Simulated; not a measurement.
Geometry optimisation: input, command and trajectory.

```yaml
crystal:
  lattice:
    - [5.3728597153, -3.1058347943, -0.0027304707]
    - [5.3728597153, 3.1058347943, -0.0027304707]
    - [-3.621847605, 0.0, 5.1168740657]
  atoms:
    - { symbol: Ba, position: [0.2489266009, 0.2489266009, 0.7424052487] }
    - { symbol: Ba, position: [0.7510733991, 0.7510733991, 0.2575947513] }
    - { symbol: Bi, position: [0.0, 0.0, 0.0] }
    - { symbol: Bi, position: [0.5, 0.5, 0.5] }
    - { symbol: O, position: [0.7026969856, 0.2181931895, 0.698872365] }
    - { symbol: O, position: [0.7818068105, 0.2973030144, 0.301127635] }
    - { symbol: O, position: [0.2973030144, 0.7818068105, 0.301127635] }
    - { symbol: O, position: [0.2181931895, 0.7026969856, 0.698872365] }
    - { symbol: O, position: [0.2605860873, 0.2605860873, 0.1888490368] }
    - { symbol: O, position: [0.7394139127, 0.7394139127, 0.8111509632] }
basis:
  ecutwfc: 500
kpoints:
  mp_grid: { grid: [8, 8, 8] }
hamiltonian:
  xc: r2scan
scf:
  occupations: { method: gaussian, width: 0.01 }
output:
  forces: true
  stress: true
  eigenvalues: true
relax:
  adjacent_minimum: "off"
  f_tol: 0.01
  max_steps: 30
  cell: { stress_tol: 0.1, fix: [volume] }
```

```bash
dft run input.yaml --threads 2 --pin off --max-ram 5120MiB --backend cpu --events-out ev --progress --plain --runs-dir out
```

The calculation used DFT r2SCAN, scalar-relativistic, plane waves, PAW.

The volume is held at 1.03 times that of the relaxed cell.

Of 5 frames 4 are shown, positions in Å and forces in eV/Å; the SCF threshold varies from step to step. Steps run on the plane waves of an earlier cell, with a Pulay correction in the pressure. The basis is chosen afresh for the last frame, the zero of the energies, and at times for earlier ones too; energy and pressure step there, also at an unchanged geometry. The mark taken_back stands on steps that the optimiser undid.

```xyz
10
Lattice="5.3729 -3.1058 -0.0027 5.3729 3.1058 -0.0027 -3.6218 0.0000 5.1169" Properties=species:S:1:pos:R:3:forces:R:3 pbc="T T T" step=1 free_energy_over_end_meV_per_atom=0.10 pressure_GPa=-3.35
Ba   -0.0140    0.0000    3.7974    0.0034    0.0000   -0.0212
Ba    7.1379    0.0000    1.3140   -0.0034    0.0000    0.0212
Bi    0.0000    0.0000    0.0000    0.0000    0.0000    0.0000
Bi    3.5619    0.0000    2.5557    0.0000    0.0000    0.0000
O     2.4166   -1.5048    3.5735    0.0270    0.0314   -0.0176
O     4.7073   -1.5048    1.5379   -0.0270    0.0314    0.0176
O     4.7073    1.5048    1.5379   -0.0270   -0.0314    0.0176
O     2.4166    1.5048    3.5735    0.0270   -0.0314   -0.0176
O     2.1162    0.0000    0.9649    0.0239    0.0000    0.0418
O     5.0077    0.0000    4.1465   -0.0239    0.0000   -0.0418
10
Lattice="5.3710 -3.1155 0.0087 5.3710 3.1155 0.0087 -3.6097 0.0000 5.0951" Properties=species:S:1:pos:R:3:forces:R:3 pbc="T T T" step=2 free_energy_over_end_meV_per_atom=0.24 pressure_GPa=-3.25 taken_back
Ba   -0.0056    0.0000    3.7650    0.0074    0.0000    0.0960
Ba    7.1379    0.0000    1.3476   -0.0074    0.0000   -0.0960
Bi    0.0000    0.0000    0.0000    0.0000    0.0000    0.0000
Bi    3.5661    0.0000    2.5563    0.0000    0.0000    0.0000
O     2.4272   -1.5047    3.5733   -0.0062   -0.0117   -0.0188
O     4.7052   -1.5047    1.5393    0.0062   -0.0117    0.0188
O     4.7052    1.5047    1.5393    0.0062    0.0117    0.0188
O     2.4272    1.5047    3.5733   -0.0062    0.0117   -0.0188
O     2.1169    0.0000    0.9718   -0.0086    0.0000    0.0268
O     5.0154    0.0000    4.1407    0.0086    0.0000   -0.0268
10
Lattice="5.3725 -3.1098 0.0037 5.3725 3.1098 0.0037 -3.6155 0.0000 5.1065" Properties=species:S:1:pos:R:3:forces:R:3 pbc="T T T" step=3 free_energy_over_end_meV_per_atom=0.01 pressure_GPa=-3.30
Ba   -0.0083    0.0000    3.7873    0.0005    0.0000    0.0059
Ba    7.1377    0.0000    1.3265   -0.0005    0.0000   -0.0059
Bi    0.0000    0.0000    0.0000    0.0000    0.0000    0.0000
Bi    3.5647    0.0000    2.5569    0.0000    0.0000    0.0000
O     2.4228   -1.5049    3.5726    0.0083    0.0100   -0.0020
O     4.7066   -1.5049    1.5412   -0.0083    0.0100    0.0020
O     4.7066    1.5049    1.5412   -0.0083   -0.0100    0.0020
O     2.4228    1.5049    3.5726    0.0083   -0.0100   -0.0020
O     2.1162    0.0000    0.9715    0.0042    0.0000    0.0133
O     5.0132    0.0000    4.1422   -0.0042    0.0000   -0.0133
10
Lattice="5.3728 -3.1093 0.0044 5.3728 3.1093 0.0044 -3.6150 0.0000 5.1064" Properties=species:S:1:pos:R:3:forces:R:3 pbc="T T T" step=5 free_energy_over_end_meV_per_atom=0.00 pressure_GPa=-3.29
Ba   -0.0079    0.0000    3.7881    0.0013    0.0000    0.0039
Ba    7.1384    0.0000    1.3272   -0.0013    0.0000   -0.0039
Bi    0.0000    0.0000    0.0000    0.0000    0.0000    0.0000
Bi    3.5653    0.0000    2.5576    0.0000    0.0000    0.0000
O     2.4241   -1.5041    3.5734    0.0041    0.0021    0.0023
O     4.7064   -1.5041    1.5418   -0.0041    0.0021   -0.0023
O     4.7064    1.5041    1.5418   -0.0041   -0.0021   -0.0023
O     2.4241    1.5041    3.5734    0.0041   -0.0021    0.0023
O     2.1162    0.0000    0.9737   -0.0018    0.0000    0.0034
O     5.0144    0.0000    4.1416    0.0018    0.0000   -0.0034
```

The run took 4.8 min on 2 threads of Intel(R) Xeon(R) Platinum 8488C (Sapphire Rapids), with other jobs on the host, peak memory 1.8 GiB.

Spin–orbit coupling is left out, which can shift energies with elements as heavy as these.